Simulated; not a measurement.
# A series in volume scale on CaSe

All results are calculated. Free energy against uniform scaling of the volume at fixed shape and fractions; periodic cell, basis, potentials, k mesh and filling as listed.

The cell before it is scaled or strained (space group F-43m, No. 216):
```
CaSe
1.0
      0.0000     3.3110     3.3110
      3.3110     0.0000     3.3110
      3.3110     3.3110     0.0000
Ca Se
1 1
Direct
  0.00000 0.00000 0.00000
  0.75000 0.75000 0.75000
```

Settings of every row: functional PBEsol; dispersion none; potentials PAW; wave cutoff 470 eV; density cutoff 1880 eV; k mesh 6x6x6; k shift 0x0x0; occupations fixed; smearing width 0 eV; spin none.

Limits: the cell comes from a prototype or a list of computed structures and needn't be the stable phase.

| row | volume scale | V (Å³/atom) | pressure (GPa) | energy above lowest point (meV/atom) |
| --- | --- | --- | --- | --- |
| 1 | 0.9406 | 34.141 | 0.23 | 0 |
| 2 | 0.9703 | 35.22 | -0.82 | 2.1 |
| 3 | 1 | 36.298 | -1.71 | 10.7 |
| 4 | 1.0297 | 37.376 | ? | ? |
| 5 | 1.0594 | 38.454 | -3.13 | 43.8 |

Question: what pressure and energy above lowest point should row 4 give?

Worked fit of pressure. Take u = (V_r/V)^(2/3) − 1 with V_r = 35.759 Å³ an atom, which is twice the finite (Eulerian) strain; such expansions in the strain, on which the Birch-Murnaghan equation of state is built, carry the rest volume and the bulk modulus. The shown rows have u = 0.03135, 0.01018, -0.00992, -0.04729. Least squares give pressure = −1.282 + 44.56 × u + 116.1 × u² GPa; a straight line predicts inner rows, each left out in turn, worse (root mean square 0.11 against 0.007 GPa). All shown rows lie on it to the printed digit. The pressure vanishes at u = 0.0269, or V = 34.36 Å³ an atom, and there the bulk modulus at fixed shape and fractions is B = −V dP/dV = (2/3)(1 + u) dP/du = 34.8 GPa. The withheld row has u = -0.02905, so the fit gives −1.282 + 44.56 × (-0.02905) + 116.1 × (-0.02905)² = -2.48 GPa.

The calculation gave -2.48 GPa. The fit meets it to the printed digit.

Worked fit of energy above lowest point. Take u = (V_r/V)^(2/3) − 1 with V_r = 35.759 Å³ an atom, which is twice the finite (Eulerian) strain; such expansions in the strain, on which the Birch-Murnaghan equation of state is built, carry the rest volume and the bulk modulus. The shown rows have u = 0.03135, 0.01018, -0.00992, -0.04729. Least squares give energy above lowest point = 5.65 − 430 × u + 7966 × u² meV/atom; a straight line predicts inner rows, each left out in turn, worse (root mean square 7.7 against 0.0012 meV/atom). All shown rows lie on it to the printed digit. Its lowest point lies at u = 0.0270, or V = 34.36 Å³ an atom, and the curvature there gives the bulk modulus at fixed shape and fractions, B = (4/9)(1 + u)² E″(u)/V = 34.8 GPa. The withheld row has u = -0.02905, so the fit gives 5.65 − 430 × (-0.02905) + 7966 × (-0.02905)² = 24.9 meV/atom.

The calculation gave 24.8 meV/atom. The fit lies 0.1 meV/atom (0.23 % of the column's range) above it, one unit of the last digit.

Cost: 5 timed runs behind this (inputs of 2 atoms) took 1.9 to 2 s of wall time each (median 2 s), on one thread of Arm Neoverse V2. The hosts were shared, so the times are rough. The program was a development build.
